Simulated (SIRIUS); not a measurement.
## TiPd in SIRIUS: convergence with lmax of the potential

Input of the first run (lmax of the potential 2); the others differ in this setting and in those tied to it:

File sirius.json:

```json
{
  "control": {
    "processing_unit": "cpu",
    "std_evp_solver_name": "lapack",
    "gen_evp_solver_name": "lapack",
    "verbosity": 2,
    "print_forces": true,
    "ortho_rf": true,
    "use_second_variation": true,
    "rmt_max": 3.0,
    "num_bands_to_print": 24,
    "save_wf": true
  },
  "parameters": {
    "electronic_structure_method": "full_potential_lapwlo",
    "xc_functionals": ["XC_LDA_X", "XC_LDA_C_PW"],
    "core_relativity": "dirac",
    "valence_relativity": "iora",
    "num_fv_states": 26,
    "smearing": "fermi_dirac",
    "smearing_width": 0.0018374661,
    "pw_cutoff": 20,
    "gk_cutoff": 3.67,
    "lmax_apw": 11,
    "lmax_rho": 2,
    "lmax_pot": 2,
    "num_mag_dims": 0,
    "auto_rmt": 0,
    "ngridk": [8, 8, 8],
    "shiftk": [0, 0, 0],
    "num_dft_iter": 80,
    "energy_tol": 1e-07,
    "density_tol": 1e-05,
    "use_symmetry": true
  },
  "settings": {"tol_ne": 1e-10},
  "iterative_solver": {"type": "exact"},
  "mixer": {"type": "anderson", "beta": 0.5, "max_history": 8},
  "unit_cell": {
    "lattice_vectors": [[6.0093290763, 0.0, 0.0], [0.0, 6.0093290763, 0.0], [0.0, 0.0, 6.0093290763]],
    "atom_types": ["Pd", "Ti"],
    "atom_files": {"Pd": "Pd.json", "Ti": "Ti.json"},
    "atoms": {"Pd": [[0.0, 0.0, 0.0]], "Ti": [[0.5, 0.5, 0.5]]}
  }
}
```

Contents of Pd.json:

```json
{
  "name": "palladium",
  "symbol": "Pd",
  "number": 46,
  "mass": 106.42,
  "rmin": 1e-06,
  "rmt": 2.54,
  "nrmt": 800,
  "rinf": 14.72,
  "core": "1s2s2p3s3p3d",
  "valence": [
    {"basis": [{"enu": 0.11, "dme": 0, "n": 0, "auto": 0}, {"enu": 0.11, "dme": 1, "n": 0, "auto": 0}]},
    {"l": 0, "n": 1, "basis": [{"enu": 0.21, "dme": 0, "n": 0, "auto": 0}]},
    {"l": 1, "n": 2, "basis": [{"enu": 0.21, "dme": 0, "n": 0, "auto": 0}]},
    {"l": 2, "n": 3, "basis": [{"enu": 0.21, "dme": 0, "n": 0, "auto": 0}]},
    {"l": 3, "n": 4, "basis": [{"enu": 0.21, "dme": 0, "n": 0, "auto": 0}]}
  ],
  "lo": [
    {"l": 0, "basis": [{"enu": 0.21, "dme": 0, "n": 0, "auto": 0}, {"enu": 0.21, "dme": 1, "n": 0, "auto": 0}]},
    {"l": 0, "basis": [{"enu": -2.76, "dme": 0, "n": 4, "auto": 1}, {"enu": -2.76, "dme": 1, "n": 4, "auto": 1}]},
    {"l": 0, "basis": [{"enu": -2.76, "dme": 1, "n": 4, "auto": 1}, {"enu": 0.21, "dme": 0, "n": 0, "auto": 0}]},
    {"l": 0, "basis": [{"enu": 0.21, "dme": 0, "n": 0, "auto": 0}, {"enu": 2.69, "dme": 0, "n": 0, "auto": 0}]},
    {"l": 1, "basis": [{"enu": 0.21, "dme": 0, "n": 0, "auto": 0}, {"enu": 0.21, "dme": 1, "n": 0, "auto": 0}]},
    {
      "l": 1,
      "basis": [{"enu": -1.5149, "dme": 0, "n": 4, "auto": 1}, {"enu": -1.5149, "dme": 1, "n": 4, "auto": 1}]
    },
    {
      "l": 1,
      "basis": [{"enu": -1.5149, "dme": 1, "n": 4, "auto": 1}, {"enu": 0.21, "dme": 0, "n": 0, "auto": 0}]
    },
    {"l": 1, "basis": [{"enu": 0.21, "dme": 0, "n": 0, "auto": 0}, {"enu": 3.062, "dme": 0, "n": 0, "auto": 0}]},
    {"l": 2, "basis": [{"enu": 0.21, "dme": 0, "n": 0, "auto": 0}, {"enu": 0.21, "dme": 1, "n": 0, "auto": 0}]},
    {"l": 2, "basis": [{"enu": 0.21, "dme": 1, "n": 0, "auto": 0}, {"enu": 0.21, "dme": 2, "n": 0, "auto": 0}]},
    {"l": 2, "basis": [{"enu": 0.21, "dme": 0, "n": 0, "auto": 0}, {"enu": 2.628, "dme": 0, "n": 0, "auto": 0}]},
    {"l": 3, "basis": [{"enu": 0.21, "dme": 0, "n": 0, "auto": 0}, {"enu": 0.21, "dme": 1, "n": 0, "auto": 0}]},
    {"l": 3, "basis": [{"enu": 0.21, "dme": 0, "n": 0, "auto": 0}, {"enu": 2.907, "dme": 0, "n": 0, "auto": 0}]}
  ],
  "free_atom": [... radial grid and density of the free atom, the start of the SCF ...]
}
```

Contents of Ti.json:

```json
{
  "name": "titanium",
  "symbol": "Ti",
  "number": 22,
  "mass": 47.867,
  "rmin": 1e-06,
  "rmt": 2.4,
  "nrmt": 800,
  "rinf": 17.51,
  "core": "1s2s2p",
  "valence": [
    {"basis": [{"enu": 0.11, "dme": 0, "n": 0, "auto": 0}, {"enu": 0.11, "dme": 1, "n": 0, "auto": 0}]},
    {"l": 0, "n": 1, "basis": [{"enu": 0.21, "dme": 0, "n": 0, "auto": 0}]},
    {"l": 1, "n": 2, "basis": [{"enu": 0.21, "dme": 0, "n": 0, "auto": 0}]},
    {"l": 2, "n": 3, "basis": [{"enu": 0.21, "dme": 0, "n": 0, "auto": 0}]},
    {"l": 3, "n": 4, "basis": [{"enu": 0.21, "dme": 0, "n": 0, "auto": 0}]}
  ],
  "lo": [
    {"l": 0, "basis": [{"enu": 0.21, "dme": 0, "n": 0, "auto": 0}, {"enu": 0.21, "dme": 1, "n": 0, "auto": 0}]},
    {
      "l": 0,
      "basis": [{"enu": -1.9103, "dme": 0, "n": 3, "auto": 1}, {"enu": -1.9103, "dme": 1, "n": 3, "auto": 1}]
    },
    {
      "l": 0,
      "basis": [{"enu": -1.9103, "dme": 1, "n": 3, "auto": 1}, {"enu": 0.21, "dme": 0, "n": 0, "auto": 0}]
    },
    {"l": 0, "basis": [{"enu": 0.21, "dme": 0, "n": 0, "auto": 0}, {"enu": 2.9878, "dme": 0, "n": 0, "auto": 0}]},
    {"l": 1, "basis": [{"enu": 0.21, "dme": 0, "n": 0, "auto": 0}, {"enu": 0.21, "dme": 1, "n": 0, "auto": 0}]},
    {
      "l": 1,
      "basis": [{"enu": -1.0503, "dme": 0, "n": 3, "auto": 1}, {"enu": -1.0503, "dme": 1, "n": 3, "auto": 1}]
    },
    {
      "l": 1,
      "basis": [{"enu": -1.0503, "dme": 1, "n": 3, "auto": 1}, {"enu": 0.21, "dme": 0, "n": 0, "auto": 0}]
    },
    {"l": 1, "basis": [{"enu": 0.21, "dme": 0, "n": 0, "auto": 0}, {"enu": 3.4044, "dme": 0, "n": 0, "auto": 0}]},
    {"l": 2, "basis": [{"enu": 0.21, "dme": 0, "n": 0, "auto": 0}, {"enu": 0.21, "dme": 1, "n": 0, "auto": 0}]},
    {"l": 2, "basis": [{"enu": 0.21, "dme": 1, "n": 0, "auto": 0}, {"enu": 0.21, "dme": 2, "n": 0, "auto": 0}]},
    {"l": 2, "basis": [{"enu": 0.21, "dme": 0, "n": 0, "auto": 0}, {"enu": 2.9183, "dme": 0, "n": 0, "auto": 0}]},
    {"l": 3, "basis": [{"enu": 0.21, "dme": 0, "n": 0, "auto": 0}, {"enu": 0.21, "dme": 1, "n": 0, "auto": 0}]},
    {"l": 3, "basis": [{"enu": 0.21, "dme": 0, "n": 0, "auto": 0}, {"enu": 3.2308, "dme": 0, "n": 0, "auto": 0}]}
  ],
  "free_atom": [... radial grid and density of the free atom, the start of the SCF ...]
}
```

The input sirius_start.json:

```json
{
  "control": {
    "processing_unit": "cpu",
    "std_evp_solver_name": "lapack",
    "gen_evp_solver_name": "lapack",
    "verbosity": 1,
    "print_forces": false,
    "ortho_rf": true,
    "use_second_variation": true,
    "rmt_max": 3.0,
    "num_bands_to_print": 24,
    "save_wf": false
  },
  "parameters": {
    "electronic_structure_method": "full_potential_lapwlo",
    "xc_functionals": ["XC_LDA_X", "XC_LDA_C_PW"],
    "core_relativity": "dirac",
    "valence_relativity": "iora",
    "num_fv_states": 26,
    "smearing": "fermi_dirac",
    "smearing_width": 0.0055123983,
    "pw_cutoff": 20,
    "gk_cutoff": 2.93,
    "lmax_apw": 11,
    "lmax_rho": 2,
    "lmax_pot": 2,
    "num_mag_dims": 0,
    "auto_rmt": 0,
    "ngridk": [3, 3, 3],
    "shiftk": [0, 0, 0],
    "num_dft_iter": 30,
    "energy_tol": 0.01,
    "density_tol": 0.05,
    "use_symmetry": true
  },
  "settings": {"tol_ne": 1e-10},
  "iterative_solver": {"type": "exact"},
  "mixer": {"type": "anderson", "beta": 0.5, "max_history": 8},
  "unit_cell": {
    "lattice_vectors": [[6.0093290763, 0.0, 0.0], [0.0, 6.0093290763, 0.0], [0.0, 0.0, 6.0093290763]],
    "atom_types": ["Pd", "Ti"],
    "atom_files": {"Pd": "Pd.json", "Ti": "Ti.json"},
    "atoms": {"Pd": [[0.0, 0.0, 0.0]], "Ti": [[0.5, 0.5, 0.5]]}
  }
}
```

Potentials or basis: all-electron FP-LAPW, apw+lo standard.

Command:

```bash
$ OMP_NUM_THREADS=1 sirius.scf --input=sirius_start.json --output=start.json
$ OMP_NUM_THREADS=1 sirius.scf --input=sirius.json --output=output.json --task=1
```

Hardware: 1 thread of Arm Neoverse V1, with other jobs on the host.

Question: The values tried are 2, 3, 4, 6, 8, 10, loosest first. From which on does the energy stay within 1 meV/atom of the tightest run that finished?

Answer: From 6 on.

```tsv
lmax of the potential	energy less the tightest run, at zero smearing (meV/atom)	SCF cycles	CPU time (s)	peak memory (GiB)
2	12.67	9	52	0.27
3	12.67	9	53	0.29
4	1.94	10	59	0.31
6	-0.05	9	60	0.36
8	0.01	9	69	0.44
10	0.00	9	82	0.53
```

The tightest run that finished is the yardstick and may itself not be fully converged.
